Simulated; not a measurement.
# HgSe (Fm-3m): a series of runs

One crystal, HgSe, is run at these levels: PBE; tasks: single point.

Everything below comes from runs of the program. Logs are shortened: lines on timing, memory, paths and dates and some standing lists are left out, and cuts for length are marked.

## 1. The structure

Symmetry: Fm-3m, No. 225, cubic system. Conventional cell: a = 5.809 Å, b = 5.809 Å, c = 5.809 Å, α = 90.00°, β = 90.00°, γ = 90.00°. Around Hg (site symmetry m-3m) lie 6 Se at 2.90 Å. Around Se (site symmetry m-3m) lie 6 Hg at 2.90 Å.

Measurements of this composition are mostly on another form, of space group No. 216.

## 2. Single point, PBE, 23.04 Å³/atom (volume scaled by 0.94)

input.yaml reads:

```yaml
crystal:
  lattice:
    - [0.0, 2.8453175664, 2.8453175664]
    - [2.8453175664, 0.0, 2.8453175664]
    - [2.8453175664, 2.8453175664, 0.0]
  atoms:
    - { symbol: Hg, position: [0.0, 0.0, 0.0] }
    - { symbol: Se, position: [0.5, 0.5, 0.5] }
kpoints:
  mp_grid: { grid: [8, 8, 8] }
scf:
  occupations: { method: fermi_dirac, width: 0.05 }
hamiltonian:
  xc: pbe
  pseudopotentials: { kind: all_electron, lapw: { basis_error: 0.0005 } }
output:
  forces: true
  stress: true
  eigenvalues: true
```

Potentials or basis: all-electron LAPW, scalar-relativistic.

On the command line:

```console
$ dft run input.yaml --threads 1 --pin off --max-ram 3072MiB --backend cpu --events-out ev --progress --plain --runs-dir out
```

The program printed:

```text
Warning: RAYON_NUM_THREADS=1 ignored (pool sized by the plan → 1); use --threads N
LAPW: plane waves up to 8.044 Å⁻¹, error target 5.0e-4 eV per atom; small_component_spin mean_spin; Se in spheres of 1.352 Å, 24 of its electrons in bands, Dirac shells []; Hg in spheres of 1.493 Å, 44 of its electrons in bands, Dirac shells [] (how accurate: hamiltonian.pseudopotentials.lapw.basis_error, Limitations)
Engine: dft, x86_64-unknown-linux-gnu
Pseudopotentials: kind: all_electron
Pseudopotential: Hg, LAPW, valence charge 44, lapw/all_electron/scalar/gaussian/Hg, Koelling and Harmon's equation, gaussian nucleus
Pseudopotential: Se, LAPW, valence charge 24, lapw/all_electron/scalar/gaussian/Se, Koelling and Harmon's equation, gaussian nucleus
Functional definition: PBE
  parameter kappa = 0.804
  parameter beta = 0.06672455060314922
  exchange = pbe_x(kappa = kappa, mu = beta*pi^2/3)
  correlation = pbe_c(beta = beta)
Crystal: 2 atoms, lattice volume = 46.070 Å³
Basis set: ecut = 246.53208692335485 eV, 411 PW (Γ), exchange–correlation at level 2
Bands: 41, of which v1, the nominal top of the filled ones, is band 34 counted from 1 (33 counted from 0)
Symmetry: 48 space group operations
Space group: Fm-3m (ITA 225), of the structure as read, at distance tolerance 3.6e-5 Å
k-points: 29 of 512
Non-local potential: Hg, projectors of the file, none
Non-local potential: Se, projectors of the file, none
Initial density: superposition of atomic densities (chi_scale 0.1, normalization cell, long waves kept (reshape's long-wave potential 0.00 eV rms))
Initial wavefunctions: plane waves of lowest kinetic energy (no species holds an atomic orbital)
Functional: x = pbe(κ = 0.804, μ = 0.2195149727645171), c = pbe(β = 0.06672455060314922)
iter 1 solved again at ethr=9.51e-4 eV; its pass at ethr=1.00e-1 eV (dr2=6.47e-1 eV) is discarded
SCF iter   1: F=—  HF=-599955.934010 eV  |F-HF|=—  |Δ(HF+E_count)|=         —  Δρ=2.62e-2  dr2=6.47e-1  ethr=9.51e-4  ⟨swp⟩=2.0  Hψ=7112  notcnv=0
preconditioner: auto → LDOS  [metal: Δε(μ)=0.084 eV  Ē_g=13.747 eV  σ=0.050 eV  W_gap=0.39  n_scr=14 (ndim 8)  ℏωp=23.2 eV  f_vac=0.152  D(μ)=1.11/eV (n_scr^D=8)  β→1.0]
iter 2 solved again at ethr=3.89e-5 eV; its pass at ethr=9.51e-4 eV (dr2=2.65e-2 eV) is discarded
SCF iter   2: F=—  HF=-599955.644014 eV  |F-HF|=—  |Δ(HF+E_count)|=   2.90e-1  Δρ=5.56e-3  dr2=2.64e-2  ethr=3.89e-5  ⟨swp⟩=2.0  Hψ=5954  notcnv=0
SCF iter   3: F=—  HF=-599955.621019 eV  |F-HF|=—  |Δ(HF+E_count)|=   2.30e-2  Δρ=1.92e-3  dr2=3.49e-3  ethr=3.89e-5  ⟨swp⟩=2.0  Hψ=3583  notcnv=0
SCF iter   4: F=—  HF=-599955.618121 eV  |F-HF|=—  |Δ(HF+E_count)|=   2.90e-3  Δρ=2.36e-4  dr2=1.73e-5  ethr=5.13e-6  ⟨swp⟩=2.0  Hψ=3458  notcnv=0
SCF iter   5: F=—  HF=-599955.617219 eV  |F-HF|=—  |Δ(HF+E_count)|=   9.02e-4  Δρ=9.53e-5  dr2=2.27e-6  ethr=2.55e-8  ⟨swp⟩=3.0  Hψ=3688  notcnv=0
SCF iter   6: F=—  HF=-599955.617211 eV  |F-HF|=—  |Δ(HF+E_count)|=   7.77e-6  Δρ=3.45e-5  dr2=2.74e-7  ethr=3.34e-9  ⟨swp⟩=3.0  Hψ=3540  notcnv=0
SCF iter   7: F=-599955.617212 eV  HF=-599955.617212 eV  |F-HF|=6.29e-9  |Δ(HF+E_count)|=   5.66e-7  Δρ=3.90e-6  dr2=3.18e-9  ethr=4.03e-10  ⟨swp⟩=3.0  Hψ=3630  notcnv=0
SCF 1 converged in 7 iterations: F = -599955.617212 eV  dr2 = 3.18e-9
SCF converged after 7 iterations
Free energy (F): -599955.617212 eV
Harris-Foulkes:  -599955.617212 eV  (|F-HF|=6.29e-9)
Internal energy: -599955.606446 eV  (E = F + TS)
E sigma→0 (E₀):  -599955.611829 eV
Entropy (-TS):   -0.010766 eV (-5.383 meV/atom)
Fermi energy:    13.877785 eV
--- Per-component energies (eV) ---
  E_band       = -6290.319152
  E_kinetic    = 678424.136074
  E_xc         = -12531.696252
  E_electrostatic = -1265848.046268  (all electrons and nuclei)
  E_smearing   = -0.010766  (= −TS)
  E_closure    = 0.000000  (closes the sum)
  E_atoms      = -599951.844418  (free atoms, spherical and without spin; not in F)
  Σ components = -599955.617212   (vs F -599955.617212, Δ=0.00e0)
  Basis errors (estimates in eV, not in F): energy 1.7e-4 per atom: plane waves 1.7e-4 (9.0e-5 summed), levels above the bands 1.4e-87, relativity 1.5e-8, radial functions 8.9e-6, core shells 1.7e-9; eigenvalues (radial functions only) 7.0e-6; not estimated: angular momenta, meshes, grids; target (lapw.basis_error) 5.0e-4; muffin-tin radii Se 1.352 Å, Hg 1.493 Å
--- Forces (eV/Å), atoms counted from 1 ---
  atom   1  Hg    -0.00000000     0.00000000     0.00000000
  atom   2  Se    -0.00000000     0.00000000     0.00000000
  max |Σ_I F_I| component: 2.17e-30 eV/Å
--- Stress (GPa, compression-positive) ---
        3.610303      -0.000000      -0.000000
       -0.000000       3.610303      -0.000000
       -0.000000      -0.000000       3.610303
  P = ⅓ Tr σ = 3.6103 GPa (36.103 kbar)
--- Band table (eV; the first three rows and the last of 29) ---
  k-point 0: bands = ["-330.9199", "-330.9199", "-330.9199", "-330.9175", "-330.9175", "-194.0099", "-133.4766", "-133.4766", "-133.4766", "-100.6715", "-78.6191", "-78.6175", "-78.6175", "-78.6175", "-78.6161", "-78.6161", "-78.6161", "-49.1313", "-49.1313", "-49.1313", "-33.6875", "-33.6875", "-33.6862", "-33.6862", "-33.6862", "0.1098", "7.2499", "7.2499", "7.2693", "7.2693", "7.2693", "12.5656", "12.6727", "12.6727", "12.6727", "23.0375", "23.0375", "23.0375", "23.5594", "23.6813", "23.6813"]
  k-point 1: bands = ["-330.9199", "-330.9199", "-330.9199", "-330.9175", "-330.9175", "-194.0099", "-133.4766", "-133.4766", "-133.4766", "-100.6715", "-78.6191", "-78.6175", "-78.6175", "-78.6175", "-78.6161", "-78.6161", "-78.6161", "-49.1315", "-49.1313", "-49.1313", "-33.6875", "-33.6875", "-33.6862", "-33.6862", "-33.6862", "0.2390", "7.1639", "7.1639", "7.2343", "7.3072", "7.3072", "10.8749", "12.8528", "12.8528", "14.4056", "21.1870", "22.1388", "22.1388", "23.3281", "23.7080", "23.7080"]
  k-point 2: bands = ["-330.9199", "-330.9199", "-330.9199", "-330.9175", "-330.9175", "-194.0099", "-133.4766", "-133.4766", "-133.4766", "-100.6715", "-78.6191", "-78.6175", "-78.6175", "-78.6175", "-78.6161", "-78.6161", "-78.6161", "-49.1319", "-49.1314", "-49.1314", "-33.6874", "-33.6874", "-33.6862", "-33.6862", "-33.6862", "0.5855", "6.9673", "6.9673", "7.0677", "7.4062", "7.4062", "9.4678", "13.2986", "13.2986", "15.8862", "19.4606", "20.5572", "20.5572", "23.3249", "24.3909", "24.3909"]
  k-point 28: bands = ["-330.9199", "-330.9199", "-330.9199", "-330.9175", "-330.9175", "-194.0099", "-133.4766", "-133.4766", "-133.4766", "-100.6714", "-78.6191", "-78.6175", "-78.6175", "-78.6175", "-78.6161", "-78.6161", "-78.6161", "-49.1321", "-49.1321", "-49.1318", "-33.6875", "-33.6873", "-33.6861", "-33.6861", "-33.6859", "1.1805", "6.8968", "7.2145", "7.2145", "7.6538", "8.0181", "9.7782", "10.3346", "10.3346", "15.9551", "19.5234", "21.1701", "21.1701", "25.9680", "25.9680", "28.4835"]
```

Wall time 6.8 s (1 thread of Intel Xeon 6975P-C (Granite Rapids), shared host); peak memory 0.38 GiB.

What came out:

- Free energy: -599955.6172 eV
- Pressure: 3.6 GPa
- Band gap on the k mesh: none (metal or under the smearing width)

## 3. Single point, PBE, 23.53 Å³/atom (volume scaled by 0.96)

input.yaml: that of step 2 with these lines changed.

```diff
@@ -2,5 +2,5 @@
   lattice:
-    - [0.0, 2.8453175664, 2.8453175664]
-    - [2.8453175664, 0.0, 2.8453175664]
-    - [2.8453175664, 2.8453175664, 0.0]
+    - [0.0, 2.8653556743, 2.8653556743]
+    - [2.8653556743, 0.0, 2.8653556743]
+    - [2.8653556743, 2.8653556743, 0.0]
   atoms:
```

Potentials or basis: all-electron LAPW, scalar-relativistic.

On the command line:

```console
$ dft run input.yaml --threads 1 --pin off --max-ram 3072MiB --backend cpu --events-out ev --progress --plain --runs-dir out
```

Wall time 5.7 s (1 thread of Intel Xeon 6975P-C (Granite Rapids), shared host); peak memory 0.37 GiB.

The run converged. Its results:

```
Free energy            : -599955.6346 eV
Pressure               : 2.1 GPa
Band gap on the k mesh : none (metal or under the smearing width)
```

## 4. Single point, PBE, 24.02 Å³/atom (volume scaled by 0.98)

input.yaml: that of step 3 with these lines changed.

```diff
@@ -2,5 +2,5 @@
   lattice:
-    - [0.0, 2.8653556743, 2.8653556743]
-    - [2.8653556743, 0.0, 2.8653556743]
-    - [2.8653556743, 2.8653556743, 0.0]
+    - [0.0, 2.8851173723, 2.8851173723]
+    - [2.8851173723, 0.0, 2.8851173723]
+    - [2.8851173723, 2.8851173723, 0.0]
   atoms:
```

On the command line:

```console
$ dft run input.yaml --threads 1 --pin off --max-ram 3072MiB --backend cpu --events-out ev --progress --plain --runs-dir out
```

It took 6.1 s on 1 thread of Intel Xeon 6975P-C (Granite Rapids), shared host; peak memory 0.37 GiB.

The run converged. Its results:

```yaml
Free_energy: -599955.6432 eV
Pressure: 0.8 GPa
Band_gap_on_the_k_mesh: none (metal or under the smearing width)
```

## 5. Single point, PBE, 24.51 Å³/atom

input.yaml: that of step 4 with these lines changed.

```diff
@@ -2,5 +2,5 @@
   lattice:
-    - [0.0, 2.8851173723, 2.8851173723]
-    - [2.8851173723, 0.0, 2.8851173723]
-    - [2.8851173723, 2.8851173723, 0.0]
+    - [0.0, 2.904612, 2.904612]
+    - [2.904612, 0.0, 2.904612]
+    - [2.904612, 2.904612, 0.0]
   atoms:
```

On the command line:

```console
$ dft run input.yaml --threads 1 --pin off --max-ram 3072MiB --backend cpu --events-out ev --progress --plain --runs-dir out
```

It took 6.1 s on 1 thread of Intel Xeon 6975P-C (Granite Rapids), shared host; peak memory 0.37 GiB.

The run converged. Its results:

```
Free energy            : -599955.6442 eV
Pressure               : -0.4 GPa
Band gap on the k mesh : none (metal or under the smearing width)
```

## 6. Single point, PBE, 25.00 Å³/atom (volume scaled by 1.02)

input.yaml: that of step 5 with these lines changed.

```diff
@@ -2,5 +2,5 @@
   lattice:
-    - [0.0, 2.904612, 2.904612]
-    - [2.904612, 0.0, 2.904612]
-    - [2.904612, 2.904612, 0.0]
+    - [0.0, 2.9238484017, 2.9238484017]
+    - [2.9238484017, 0.0, 2.9238484017]
+    - [2.9238484017, 2.9238484017, 0.0]
   atoms:
```

Potentials or basis: all-electron LAPW, scalar-relativistic.

On the command line:

```console
$ dft run input.yaml --threads 1 --pin off --max-ram 3072MiB --backend cpu --events-out ev --progress --plain --runs-dir out
```

Run time: 6.7 s. Hardware: 1 thread of Intel Xeon 6975P-C (Granite Rapids), shared host; peak memory 0.37 GiB.

Results (log left out):

```yaml
Free_energy: -599955.6384 eV
Pressure: -1.5 GPa
Band_gap_on_the_k_mesh: none (metal or under the smearing width)
```

## 7. Single point, PBE, 25.49 Å³/atom (volume scaled by 1.04)

input.yaml: that of step 6 with these lines changed.

```diff
@@ -2,5 +2,5 @@
   lattice:
-    - [0.0, 2.9238484017, 2.9238484017]
-    - [2.9238484017, 0.0, 2.9238484017]
-    - [2.9238484017, 2.9238484017, 0.0]
+    - [0.0, 2.9428349622, 2.9428349622]
+    - [2.9428349622, 0.0, 2.9428349622]
+    - [2.9428349622, 2.9428349622, 0.0]
   atoms:
```

On the command line:

```console
$ dft run input.yaml --threads 1 --pin off --max-ram 3072MiB --backend cpu --events-out ev --progress --plain --runs-dir out
```

It took 5.5 s on 1 thread of Intel Xeon 6975P-C (Granite Rapids), shared host; peak memory 0.38 GiB.

The run converged. Its results:

```
Free energy            : -599955.6266 eV
Pressure               : -2.4 GPa
Band gap on the k mesh : none (metal or under the smearing width)
```

## 8. Single point, PBE, 25.98 Å³/atom (volume scaled by 1.06)

input.yaml: that of step 7 with these lines changed.

```diff
@@ -2,5 +2,5 @@
   lattice:
-    - [0.0, 2.9428349622, 2.9428349622]
-    - [2.9428349622, 0.0, 2.9428349622]
-    - [2.9428349622, 2.9428349622, 0.0]
+    - [0.0, 2.9615796394, 2.9615796394]
+    - [2.9615796394, 0.0, 2.9615796394]
+    - [2.9615796394, 2.9615796394, 0.0]
   atoms:
```

On the command line:

```console
$ dft run input.yaml --threads 1 --pin off --max-ram 3072MiB --backend cpu --events-out ev --progress --plain --runs-dir out
```

It took 7.2 s on 1 thread of Intel Xeon 6975P-C (Granite Rapids), shared host; peak memory 0.37 GiB.

It converged, with:

```yaml
Free_energy: -599955.6096 eV
Pressure: -3.2 GPa
Band_gap_on_the_k_mesh: none (metal or under the smearing width)
```

## 9. For comparison

An earlier run on the cell as given: functional PBE; potentials or basis all-electron LAPW, scalar-relativistic; cutoff 216 eV (chosen from the basis error); basis error allowed 0.001 eV/atom; k mesh 8 × 8 × 8; occupations fermi-dirac, width 0.05 eV; no spin polarisation.

- Pressure: -0.4 GPa
- Band gap on the k mesh: none (metal or under the smearing width)
- Loewdin charges: Hg +0.95; Se -0.78 e
